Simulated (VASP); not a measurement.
The system is TiFe.

```
Ti Fe
1.0
     2.95435    0.00000    0.00000
     0.00000    2.95435    0.00000
     0.00000    0.00000    2.95435
Ti Fe
1 1
Cartesian
  1.4772 1.4772 1.4772
  0.0000 0.0000 0.0000
```

| Property | Result |
| --- | --- |
| Program | VASP 6.6.1 |
| Task | relaxation of cell and atoms |
| Functional | PBE |
| Dispersion | D3(BJ) |
| Potentials or basis | VASP PAW PBE potentials, release 64 (Ti_sv, Fe) |
| Cutoff | 600 eV |
| k mesh | 14 × 14 × 14 |
| Occupations | gaussian, width 0.1 eV |
| Spin | no spin polarisation |

At the start: pressure -7.5 GPa; volume 12.89 Å³/atom.

How do energy, volume and symmetry change on relaxing?

Over 12 steps the energy falls by 11.8 meV/atom and the volume is 12.41 Å³/atom (-3.8 %); space group Pm-3m (No. 221, to 0.05 Å).

The path:
```csv
step,energy change (eV),largest force (eV/Å),pressure (GPa),volume (Å³)
1,0.0000,0.0000,-7.46,25.79
2,0.0163,0.0000,11.26,23.61
3,-0.0237,0.0000,-0.11,24.81
4,-0.0237,0.0000,0.07,24.79
5,-0.0237,0.0000,0.14,24.81
6,-0.0236,0.0000,-0.40,24.86
7,-0.0237,0.0000,-0.20,24.82
8,-0.0237,0.0000,-0.19,24.81
9,-0.0237,0.0000,-0.12,24.81
10,-0.0237,0.0000,-0.09,24.81
11,-0.0237,0.0000,0.14,24.81
12,-0.0237,0.0000,-0.03,24.82
```

Final structure:
```
Ti Fe
1.0
     2.91680    0.00000    0.00000
     0.00000    2.91680    0.00000
     0.00000    0.00000    2.91680
Ti Fe
1 1
Direct
  0.50000 0.50000 0.50000
  0.00000 0.00000 0.00000
```

Caveat: pairwise dispersion overbinds metals, which lowers pressure and volume.

The PBE+D3(BJ) cell relaxation behind this (2 atoms in its input) took 4 min (wall time) on one MPI rank of AMD EPYC 7R13 (Zen 3). The command was `mpirun -np 1 vasp_std > vasp.out`. The host was shared with other jobs, which can slow a run.
